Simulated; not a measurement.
Crystal: CuO.

```
Cu O
1.0
     2.34185   -1.71130    0.00000
    -1.49182   -1.71130   -5.05787
     2.34185    5.13390    0.00000
Cu O
4 4
Direct
  0.32133 0.95658 0.29054
  0.67867 0.04342 0.70946
  0.32256 0.52186 0.68365
  0.67744 0.47814 0.31635
  0.41767 0.70732 0.00990
  0.41393 0.79268 0.65850
  0.22494 0.34817 0.07342
  0.94346 0.15183 0.25818
```

Base run:

| Quantity | Value |
| --- | --- |
| Program | unnamed code |
| Functional | LDA |
| Potentials or basis | built-in PAW |
| Cutoff | 420 eV |
| Density cutoff | 1680 eV |
| k mesh | 9 × 5 × 5 |
| Occupations | fermi-dirac, width 0.05 eV |
| Spin | no spin polarisation |
| Hubbard terms | Cu d U = 4.5 eV |

Its results: band gap on the k mesh none (metal or under the smearing width); pressure 42.1 GPa; largest force 15.668 eV/Å.

**Question.** The run is repeated on the same cell with these changes: hubbard terms from Cu d U = 4.5 eV to Cu d U = 5.3 eV. What comes out?

**Answer.** Band gap on the k mesh none (metal or under the smearing width); pressure 42.7 GPa; largest force 15.812 eV/Å.

Caveats: the pressure on the cell as given is tens of GPa; the run has no spin polarisation; U without spin polarisation on a metal has little footing; the PAW data sets come from PBE, with cores solved anew for the run's functional, which leaves a small shift of forces and pressure; forces of over 1 eV/Å show positions far from the minimum, so gaps and moduli don't describe the material at rest.

Not every run made on this cell is shown here.

Cost: of two timed runs behind this (LDA+U band structure; inputs of 8 atoms), the shorter needed 41 s of wall time and the longer 54 s, on 4 threads of Arm Neoverse V1 or Arm Neoverse V2. Launch command: `dft run input.yaml --threads 4 --pin off --max-ram 11264MiB --backend cpu --events-out ev --progress --plain --runs-dir out`. The hosts were shared, and the program was a development build.
